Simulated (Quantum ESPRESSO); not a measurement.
# MnO (Fm-3m) in Quantum ESPRESSO: further runs

One crystal, MnO, is run at these levels: PBEsol; tasks: single point, equation of state.

Everything below comes from runs of Quantum ESPRESSO 7.5. Logs are shortened: lines on timing, memory, paths and dates and some standing lists are left out, and cuts for length are marked.

## Step 1: Starting point

It takes space group Fm-3m (No. 225, cubic). Conventional cell: a = 4.448 Å, b = 4.448 Å, c = 4.448 Å, α = 90.00°, β = 90.00°, γ = 90.00°. Around Mn (site symmetry m-3m) lie 6 O at 2.22 Å. O (site symmetry m-3m) is surrounded by 6 Mn at 2.22 Å.

The cell is a database's computed one.

## Step 2: Single point, PBEsol, collinear spin, ferromagnetic start, 10.34 Å³/atom

pw.in

```
&CONTROL
  calculation = 'scf'
  prefix = 'pwscf'
  outdir = './tmp'
  pseudo_dir = './pseudo'
  tprnfor = .true.
  tstress = .true.
  disk_io = 'nowf'
/
&SYSTEM
  ibrav = 0
  nat = 2
  ntyp = 2
  ecutwfc = 96
  nbnd = 20
  occupations = 'smearing'
  smearing = 'fd'
  degauss = 0.00367493
  nspin = 2
  starting_magnetization(1) = 0.2667
  starting_magnetization(2) = 0
/
&ELECTRONS
  conv_thr = 4d-10
  electron_maxstep = 120
  mixing_beta = 0.3
/
ATOMIC_SPECIES
Mn    54.9380 Mn.upf
O     15.9990 O.upf
CELL_PARAMETERS angstrom
   0.0000000000    2.1785090927    2.1785090927
   2.1785090927    0.0000000000    2.1785090927
   2.1785090927    2.1785090927    0.0000000000
ATOMIC_POSITIONS crystal
Mn     0.0000000000    0.0000000000    0.0000000000
O      0.5000000000    0.5000000000    0.5000000000
K_POINTS automatic
10 10 10 0 0 0
```

Potentials or basis: PseudoDojo 0.4.1 SR PBEsol standard.

Started as:

```bash
OMP_NUM_THREADS=1 pw.x -in pw.in > pw.out
```

pw.out:

```text
This program is part of the open-source Quantum ESPRESSO suite
     for quantum simulation of materials; please cite
[... 9 lines left out ...]
     --------------------
     sticks:   dense  smooth     PW     G-vecs:    dense   smooth      PW
     Sum         913     913    265                17837    17837    2891

     Using Slab Decomposition

     bravais-lattice index     =            0
     lattice parameter (alat)  =       5.8220  a.u.
     unit-cell volume          =     139.5419 (a.u.)^3
     number of atoms/cell      =            2
     number of atomic types    =            2
     number of electrons       =        21.00
     number of Kohn-Sham states=           20
     kinetic-energy cutoff     =      96.0000  Ry
     charge density cutoff     =     384.0000  Ry
     scf convergence threshold =      4.0E-10
     mixing beta               =       0.3000
     number of iterations used =            8  plain     mixing
     Exchange-correlation= PBESOL
                           (   1   4  10   8   0   0   0)

     celldm(1)=   5.822014  celldm(2)=   0.000000  celldm(3)=   0.000000
     celldm(4)=   0.000000  celldm(5)=   0.000000  celldm(6)=   0.000000

     crystal axes: (cart. coord. in units of alat)
               a(1) = (   0.000000   0.707107   0.707107 )
               a(2) = (   0.707107   0.000000   0.707107 )
               a(3) = (   0.707107   0.707107   0.000000 )

     reciprocal axes: (cart. coord. in units 2 pi/alat)
               b(1) = ( -0.707107  0.707107  0.707107 )
               b(2) = (  0.707107 -0.707107  0.707107 )
               b(3) = (  0.707107  0.707107 -0.707107 )

     PseudoPot. # 1 for Mn read from file:
     Mn.upf
     Pseudo is Norm-conserving + core correction, Zval = 15.0
     Generated using ONCVPSP code by D. R. Hamann
     Using radial grid of 1448 points,  6 beta functions with:
                l(1) =   0
                l(2) =   0
                l(3) =   1
                l(4) =   1
                l(5) =   2
                l(6) =   2

     PseudoPot. # 2 for O  read from file:
     O.upf
     Pseudo is Norm-conserving + core correction, Zval =  6.0
     Generated using ONCVPSP code by D. R. Hamann
     Using radial grid of  936 points,  5 beta functions with:
                l(1) =   0
                l(2) =   0
                l(3) =   1
                l(4) =   1
                l(5) =   2

     atomic species   valence    mass     pseudopotential
     Mn               15.00    54.93800     Mn( 1.00)
     O                 6.00    15.99900     O ( 1.00)

     Starting magnetic structure
     atomic species   magnetization
     Mn              0.267
     O               0.000

     48 Sym. Ops., with inversion, found

   Cartesian axes

     site n.     atom                  positions (alat units)
         1        Mn     tau(   1) = (   0.0000000   0.0000000   0.0000000  )
         2        O      tau(   2) = (   0.7071068   0.7071068   0.7071068  )

     number of k points=    47  Fermi-Dirac smearing, width (Ry)=  0.0037
                       cart. coord. in units 2pi/alat
        k(    1) = (   0.0000000   0.0000000   0.0000000), wk =   0.0010000
        k(    2) = (   0.0707107   0.0707107  -0.0707107), wk =   0.0080000
        k(    3) = (   0.1414214   0.1414214  -0.1414214), wk =   0.0080000
        k(    4) = (   0.2121320   0.2121320  -0.2121320), wk =   0.0080000
        k(    5) = (   0.2828427   0.2828427  -0.2828427), wk =   0.0080000
        k(    6) = (  -0.3535534  -0.3535534   0.3535534), wk =   0.0040000
[... 39 lines left out ...]
        k(   46) = (  -0.0707107  -0.3535534   0.6363961), wk =   0.0240000
        k(   47) = (  -0.7071068   0.2828427   0.0000000), wk =   0.0120000

     Dense  grid:    17837 G-vectors     FFT dimensions: (  40,  40,  40)

     Generating pointlists ...
     new r_m :   0.2917 (alat units)  1.6982 (a.u.) for type    1
     new r_m :   0.2917 (alat units)  1.6982 (a.u.) for type    2

     Initial potential from superposition of free atoms

     starting charge      20.9995, renormalised to      21.0000
     Starting wfcs are   14 randomized atomic wfcs +    6 random wfcs

     Self-consistent Calculation

     iteration #  1     ecut=    96.00 Ry     beta= 0.30
     Davidson diagonalization with overlap
     ethr =  1.00E-02,  avg # of iterations =  5.2

     total energy              =    -250.51227563 Ry
     estimated scf accuracy    <       0.23339558 Ry
[... 104 lines left out ...]
     iteration # 12     ecut=    96.00 Ry     beta= 0.30
     Davidson diagonalization with overlap
     ethr =  1.03E-11,  avg # of iterations =  1.5

     Magnetic moment per site  (integrated on atomic sphere of radius R)
     atom   1 (R=0.292)  charge= 12.5382  magn=  3.8950
     atom   2 (R=0.292)  charge=  5.8688  magn=  0.2236

     End of self-consistent calculation

 ------ SPIN UP ------------

          k = 0.0000 0.0000 0.0000 (  2229 PWs)   bands (ev):

   -66.7209 -35.7183 -35.7183 -35.7183  -6.3438  10.2957  10.2957  10.2957
    11.0713  11.0713  11.0713  11.6426  11.6426  14.1068  28.3694  30.9708
    30.9708  30.9708  35.0476  35.0476

          k = 0.0707 0.0707-0.0707 (  2193 PWs)   bands (ev):
[... 175 lines left out ...]
   -66.7085 -35.7950 -35.7495 -35.7495  -5.2813   6.8719   9.1965   9.1965
     9.9203  12.1268  12.4039  12.4039  12.5894  19.8113  22.4207  24.9649
    28.5714  28.5714  39.4969  41.0003

          k = 0.2828 0.1414 0.0000 (  2202 PWs)   bands (ev):

   -66.7158 -35.7555 -35.7325 -35.7250  -5.8002   7.3386   8.7709   9.0203
    11.1071  11.8752  12.1132  12.3459  13.5712  17.3322  25.2457  26.8539
    29.4017  30.4398  35.1151  36.5904

          k = 0.3536 0.2121-0.0707 (  2213 PWs)   bands (ev):
[... 85 lines left out ...]
   -66.7085 -35.7792 -35.7652 -35.7504  -5.1723   7.2349   7.7482   7.8469
    11.5870  12.1517  12.4048  12.4766  13.4597  21.5817  22.6211  23.2052
    26.2025  32.0814  34.9266  41.0347

 ------ SPIN DOWN ----------

          k = 0.0000 0.0000 0.0000 (  2229 PWs)   bands (ev):

   -62.5177 -31.2782 -31.2782 -31.2782  -5.8798  10.7206  10.7206  10.7206
    14.9678  14.9678  14.9678  15.2791  15.6850  15.6850  29.0180  32.5086
    32.5086  32.5086  37.1516  37.1516

          k = 0.0707 0.0707-0.0707 (  2193 PWs)   bands (ev):
[... 175 lines left out ...]
   -62.5034 -31.3718 -31.3158 -31.3158  -4.8265   7.4530   9.6799   9.6799
    13.2025  16.3417  16.6573  16.8362  16.8362  21.6042  23.3167  26.9954
    29.9114  29.9114  40.8631  42.0116

          k = 0.2828 0.1414 0.0000 (  2202 PWs)   bands (ev):

   -62.5118 -31.3245 -31.2953 -31.2860  -5.3486   8.2418   9.8093   9.9000
    14.7192  15.8577  15.9942  16.0771  16.8333  18.7527  26.7705  28.4297
    31.0176  31.8467  36.2577  38.1537

          k = 0.3536 0.2121-0.0707 (  2213 PWs)   bands (ev):
[... 85 lines left out ...]
   -62.5034 -31.3524 -31.3352 -31.3175  -4.7261   7.9341   8.5330   8.7910
    14.9852  16.0438  16.6022  16.8378  17.3155  23.2363  23.8275  24.7361
    27.6327  33.3984  36.0351  42.3480

     the Fermi energy is    14.4221 ev

!    total energy              =    -250.55717199 Ry
     estimated scf accuracy    <          7.6E-11 Ry
     smearing contrib. (-TS)   =      -0.00075396 Ry
     internal energy E=F+TS    =    -250.55641803 Ry

     The total energy is F=E-TS. E is the sum of the following terms:
     one-electron contribution =     -98.24517586 Ry
     hartree contribution      =      61.59166628 Ry
     xc contribution           =     -44.74168966 Ry
     ewald contribution        =    -169.16121879 Ry

     total magnetization       =     4.61 Bohr mag/cell
     absolute magnetization    =     4.61 Bohr mag/cell

     convergence has been achieved in  12 iterations

     Forces acting on atoms (cartesian axes, Ry/au):

     atom    1 type  1   force =     0.00000000    0.00000000   -0.00000000
     atom    2 type  2   force =    -0.00000000   -0.00000000    0.00000000

     Total force =     0.000000     Total SCF correction =     0.000000

     Computing stress (Cartesian axis) and pressure

          total   stress  (Ry/bohr**3)                   (kbar)     P=       -8.50
  -0.00005777   0.00000000   0.00000000           -8.50        0.00        0.00
   0.00000000  -0.00005777  -0.00000000            0.00       -8.50       -0.00
   0.00000000   0.00000000  -0.00005777            0.00        0.00       -8.50

=------------------------------------------------------------------------------=
   JOB DONE.
=------------------------------------------------------------------------------=
```

It took 79 s on 1 thread of Arm Neoverse V1, shared host; peak memory 0.12 GiB.

Results:

```
Free energy                                           : -3409.0040 eV
Pressure                                              : -0.8 GPa
Band gap on the k mesh                                : none (metal or under the smearing width)
Net moment                                            : 4.61 μB per cell
Absolute moment                                       : 4.61 μB per cell
Site moments                                          : Mn +3.90; O +0.22 μB
Valence electrons inside the program's atomic spheres : Mn 12.54; O 5.87
```

Caveat: a cell with one magnetic atom can't hold antiferromagnetic order, which such compounds often take; semilocal functionals often make such compounds metallic where correlation or magnetic order opens a gap, which also shifts bond lengths.

## Step 3: Single point, PBEsol, collinear spin, ferromagnetic start, 10.56 Å³/atom

pw.in, as its differences from that of step 2:

```diff
@@ -31,5 +31,5 @@
 CELL_PARAMETERS angstrom
-   0.0000000000    2.1785090927    2.1785090927
-   2.1785090927    0.0000000000    2.1785090927
-   2.1785090927    2.1785090927    0.0000000000
+   0.0000000000    2.1938512115    2.1938512115
+   2.1938512115    0.0000000000    2.1938512115
+   2.1938512115    2.1938512115    0.0000000000
 ATOMIC_POSITIONS crystal
```

Potentials or basis: PseudoDojo 0.4.1 SR PBEsol standard.

Started as:

```bash
OMP_NUM_THREADS=1 pw.x -in pw.in > pw.out
```

Run time: 79 s. Hardware: 1 thread of Arm Neoverse V1, shared host; peak memory 0.12 GiB.

Results (log left out):

```yaml
Free_energy: -3408.9989 eV
Pressure: -2.8 GPa
Band_gap_on_the_k_mesh: none (metal or under the smearing width)
Net_moment: 4.69 μB per cell
Absolute_moment: 4.69 μB per cell
Site_moments: Mn +3.96; O +0.23 μB
Valence_electrons_inside_the_program's_atomic_spheres: Mn 12.56; O 5.89
```

Caveat: a cell with one magnetic atom can't hold antiferromagnetic order, which such compounds often take; semilocal functionals often make such compounds metallic where correlation or magnetic order opens a gap, which also shifts bond lengths.

## Step 4: Single point, PBEsol, collinear spin, ferromagnetic start, 10.78 Å³/atom

pw.in, as its differences from that of step 3:

```diff
@@ -31,5 +31,5 @@
 CELL_PARAMETERS angstrom
-   0.0000000000    2.1938512115    2.1938512115
-   2.1938512115    0.0000000000    2.1938512115
-   2.1938512115    2.1938512115    0.0000000000
+   0.0000000000    2.2089816980    2.2089816980
+   2.2089816980    0.0000000000    2.2089816980
+   2.2089816980    2.2089816980    0.0000000000
 ATOMIC_POSITIONS crystal
```

Started as:

```bash
OMP_NUM_THREADS=1 pw.x -in pw.in > pw.out
```

It took 86 s on 1 thread of Arm Neoverse V1, shared host; peak memory 0.12 GiB.

The run converged. Its results:

* Free energy: -3408.9892 eV
* Pressure: -4.4 GPa
* Band gap on the k mesh: none (metal or under the smearing width)
* Net moment: 4.77 μB per cell
* Absolute moment: 4.77 μB per cell
* Site moments: Mn +4.03; O +0.24 μB
* Valence electrons inside the program's atomic spheres: Mn 12.58; O 5.91

Caveat: a cell with one magnetic atom can't hold antiferromagnetic order, which such compounds often take; semilocal functionals often make such compounds metallic where correlation or magnetic order opens a gap, which also shifts bond lengths.

## Step 5: Single point, PBEsol, collinear spin, ferromagnetic start, 11.00 Å³/atom

pw.in, as its differences from that of step 4:

```diff
@@ -31,5 +31,5 @@
 CELL_PARAMETERS angstrom
-   0.0000000000    2.2089816980    2.2089816980
-   2.2089816980    0.0000000000    2.2089816980
-   2.2089816980    2.2089816980    0.0000000000
+   0.0000000000    2.2239077028    2.2239077028
+   2.2239077028    0.0000000000    2.2239077028
+   2.2239077028    2.2239077028    0.0000000000
 ATOMIC_POSITIONS crystal
```

Started as:

```bash
OMP_NUM_THREADS=1 pw.x -in pw.in > pw.out
```

Wall time 80 s (1 thread of Arm Neoverse V1, shared host); peak memory 0.12 GiB.

Results (log left out):

- Free energy: -3408.9740 eV
- Pressure: -6.8 GPa
- Band gap on the k mesh: none (metal or under the smearing width)
- Net moment: 4.80 μB per cell
- Absolute moment: 4.80 μB per cell
- Site moments: Mn +4.07; O +0.24 μB
- Valence electrons inside the program's atomic spheres: Mn 12.60; O 5.92

Caveat: a cell with one magnetic atom can't hold antiferromagnetic order, which such compounds often take; semilocal functionals often make such compounds metallic where correlation or magnetic order opens a gap, which also shifts bond lengths.

## Step 6: Single point, PBEsol, collinear spin, ferromagnetic start, 11.22 Å³/atom

pw.in, as its differences from that of step 5:

```diff
@@ -31,5 +31,5 @@
 CELL_PARAMETERS angstrom
-   0.0000000000    2.2239077028    2.2239077028
-   2.2239077028    0.0000000000    2.2239077028
-   2.2239077028    2.2239077028    0.0000000000
+   0.0000000000    2.2386359976    2.2386359976
+   2.2386359976    0.0000000000    2.2386359976
+   2.2386359976    2.2386359976    0.0000000000
 ATOMIC_POSITIONS crystal
```

Potentials or basis: PseudoDojo 0.4.1 SR PBEsol standard.

Started as:

```bash
OMP_NUM_THREADS=1 pw.x -in pw.in > pw.out
```

Run time: 80 s. Hardware: 1 thread of Arm Neoverse V1, shared host; peak memory 0.13 GiB.

It converged, with:

- Free energy: -3408.9521 eV
- Pressure: -9.1 GPa
- Band gap on the k mesh: none (metal or under the smearing width)
- Net moment: 4.82 μB per cell
- Absolute moment: 4.82 μB per cell
- Site moments: Mn +4.10; O +0.24 μB
- Valence electrons inside the program's atomic spheres: Mn 12.62; O 5.94

Caveat: a cell with one magnetic atom can't hold antiferromagnetic order, which such compounds often take; semilocal functionals often make such compounds metallic where correlation or magnetic order opens a gap, which also shifts bond lengths.

## Step 7: Single point, PBEsol, collinear spin, ferromagnetic start, 11.44 Å³/atom

pw.in, as its differences from that of step 6:

```diff
@@ -31,5 +31,5 @@
 CELL_PARAMETERS angstrom
-   0.0000000000    2.2386359976    2.2386359976
-   2.2386359976    0.0000000000    2.2386359976
-   2.2386359976    2.2386359976    0.0000000000
+   0.0000000000    2.2531730023    2.2531730023
+   2.2531730023    0.0000000000    2.2531730023
+   2.2531730023    2.2531730023    0.0000000000
 ATOMIC_POSITIONS crystal
```

Started as:

```bash
OMP_NUM_THREADS=1 pw.x -in pw.in > pw.out
```

Run time: 80 s. Hardware: 1 thread of Arm Neoverse V1, shared host; peak memory 0.13 GiB.

Results (log left out):

```yaml
Free_energy: -3408.9248 eV
Pressure: -10.7 GPa
Band_gap_on_the_k_mesh: none (metal or under the smearing width)
Net_moment: 4.86 μB per cell
Absolute_moment: 4.86 μB per cell
Site_moments: Mn +4.14; O +0.24 μB
Valence_electrons_inside_the_program's_atomic_spheres: Mn 12.63; O 5.96
```

Caveat: a cell with one magnetic atom can't hold antiferromagnetic order, which such compounds often take; semilocal functionals often make such compounds metallic where correlation or magnetic order opens a gap, which also shifts bond lengths.

## Step 8: Single point, PBEsol, collinear spin, ferromagnetic start, 11.66 Å³/atom

pw.in, as its differences from that of step 7:

```diff
@@ -31,5 +31,5 @@
 CELL_PARAMETERS angstrom
-   0.0000000000    2.2531730023    2.2531730023
-   2.2531730023    0.0000000000    2.2531730023
-   2.2531730023    2.2531730023    0.0000000000
+   0.0000000000    2.2675248097    2.2675248097
+   2.2675248097    0.0000000000    2.2675248097
+   2.2675248097    2.2675248097    0.0000000000
 ATOMIC_POSITIONS crystal
```

Started as:

```bash
OMP_NUM_THREADS=1 pw.x -in pw.in > pw.out
```

It took 87 s on 1 thread of Arm Neoverse V1, shared host; peak memory 0.13 GiB.

It converged, with:

```yaml
Free_energy: -3408.8934 eV
Pressure: -12.2 GPa
Band_gap_on_the_k_mesh: none (metal or under the smearing width)
Net_moment: 4.91 μB per cell
Absolute_moment: 4.91 μB per cell
Site_moments: Mn +4.17; O +0.24 μB
Valence_electrons_inside_the_program's_atomic_spheres: Mn 12.65; O 5.97
```

Caveat: a cell with one magnetic atom can't hold antiferromagnetic order, which such compounds often take; semilocal functionals often make such compounds metallic where correlation or magnetic order opens a gap, which also shifts bond lengths.

## Step 9: Equation of state, PBEsol, collinear spin, ferromagnetic start

Potentials or basis: PseudoDojo 0.4.1 SR PBEsol standard.

No new run: the results of the series are fitted here.

Results:

```yaml
Equilibrium_volume: "10.27 Å³/atom (rough: see the caveat)"
Bulk_modulus: 94 GPa (rough)
```

Energy against volume, from the lowest point:
```tsv
volume (Å³/atom)	energy (meV/atom)
10.339	0.00
10.559	2.57
10.779	7.39
10.999	15.00
11.219	25.95
11.439	39.59
11.659	55.31
```

Caveat: the fit is doubtful: noisy points or a state that changes with volume; the minimum lies near or beyond the end of the volumes run.
